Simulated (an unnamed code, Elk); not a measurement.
# NbRu: Fourier components of the all-electron density

```xyz
2
Lattice="3.1840 0.0000 0.0000 0.0000 3.1840 0.0000 0.0000 0.0000 3.1840" Properties=species:S:1:pos:R:3 pbc="T T T"
Nb    0.0000    0.0000    0.0000
Ru    1.5920    1.5920    1.5920
```

Atom numbers follow the list: Nb1, Ru2.

The cell is COD entry 1523398, as deposited and not checked against the literature; nothing was relaxed.

Spin polarisation is left out, and whether a magnetic state lies lower isn't shown here.

Theory: DFT, PBE, all-electron APW+lo, Dirac cores, scalar-relativistic bands in Elk 11.2.3 with local patches.

Sampling and basis: a Γ-centred 9×9×9 k mesh, Fermi–Dirac smearing of 0.0544 eV, R·Kmax = 8 on the mean sphere radius, lmax = 10, no spin polarisation; the unnamed code's LAPW agrees with Elk's plain run of this crystal in finding no gap (where the two part, Elk's levels and gaps are left out).

|F| is in electrons for the cell listed above (2 atoms), for atoms at rest (no thermal factor, no anomalous dispersion); h k l refer to that cell's reciprocal vectors, one member of each set of equal d and |F|.

List the first reflections with d and |F|.


| h k l | count | d (Å) | sin θ/λ (1/Å) | F modulus (e) |
| --- | --- | --- | --- | --- |
| 1 0 0 | 6 | 3.1840 | 0.157 | 3.14 |
| 0 1 -1 | 12 | 2.2514 | 0.222 | 64.56 |
| 1 1 -1 | 8 | 1.8383 | 0.272 | 2.23 |
| 2 0 0 | 6 | 1.5920 | 0.314 | 56.27 |
| 1 0 2 | 24 | 1.4239 | 0.351 | 1.80 |
| 1 1 2 | 24 | 1.2999 | 0.385 | 51.11 |
| 0 2 -2 | 12 | 1.1257 | 0.444 | 47.29 |
| 1 2 -2 | 24 | 1.0613 | 0.471 | 1.49 |
| 0 3 0 | 6 | 1.0613 | 0.471 | 1.36 |
| 3 0 -1 | 24 | 1.0069 | 0.497 | 44.26 |
| 3 1 1 | 24 | 0.9600 | 0.521 | 1.34 |
| 2 -2 2 | 8 | 0.9191 | 0.544 | 42.08 |
| 2 3 0 | 24 | 0.8831 | 0.566 | 1.31 |
| 1 -2 -3 | 48 | 0.8510 | 0.588 | 40.11 |
| 0 4 0 | 6 | 0.7960 | 0.628 | 38.34 |
| 2 -2 -3 | 24 | 0.7722 | 0.647 | 1.32 |
| 4 0 1 | 24 | 0.7722 | 0.647 | 1.23 |
| 4 1 -1 | 24 | 0.7505 | 0.666 | 36.95 |
| 3 3 0 | 12 | 0.7505 | 0.666 | 37.01 |
| 3 3 1 | 24 | 0.7305 | 0.685 | 1.32 |

What is F(000)?

The number of electrons in the cell, 85.

Wall times with 2 atoms in the input: unnamed code, 25 s on one thread (processor not recorded). Some hosts were shared with other jobs. The unnamed code was a development build.
